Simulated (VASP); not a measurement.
K2Te:

```xyz
3
Lattice="0.0000 4.0912 4.0912 4.0912 0.0000 4.0912 4.0912 4.0912 0.0000" Properties=species:S:1:pos:R:3 pbc="T T T"
K     6.1368    6.1368    6.1368
K     2.0456    2.0456    2.0456
Te    0.0000    0.0000    0.0000
```

The cell comes from a database or a generator and needn't be the stable form of this composition.

Base run:

| Quantity | Value |
| --- | --- |
| Program | VASP 6.6.1 |
| Functional | PBE |
| Potentials or basis | VASP PAW PBE potentials, release 64 (K_sv, Te) |
| Cutoff | 520 eV |
| k mesh | 4 × 4 × 4 |
| Occupations | gaussian, width 0.1 eV |
| Spin | no spin polarisation |

Its results: band gap on the k mesh 2.18 eV, indirect (least direct gap 2.23 eV); pressure 0.3 GPa.

Task: The run is repeated on the same cell with these changes: functional from PBE to revPBE; further incar settings from ALGO = Normal; EDIFF = 1e-06; NBANDS = 19 to ALGO = Normal; EDIFF = 1e-07; NBANDS = 19. What comes out?

Result: Band gap on the k mesh 2.39 eV, indirect (least direct gap 2.44 eV); pressure 1.0 GPa.

Caveats: spin-orbit coupling is left out, which moves the levels of the heavy elements; the PAW data sets were made with another functional, which shifts forces and pressure a little (some runs).

A k mesh can miss the band edges.

Wall-clock times with 3 atoms in the input: PBE single point, 18 s; revPBE single point, 21 s. They ran on one MPI rank of Intel Xeon 6975P-C (Granite Rapids). Launch command: `mpirun -np 1 vasp_std > vasp.out`. The times give a sense of scale, and aren't a controlled comparison. The hosts were shared, so the times are rough.
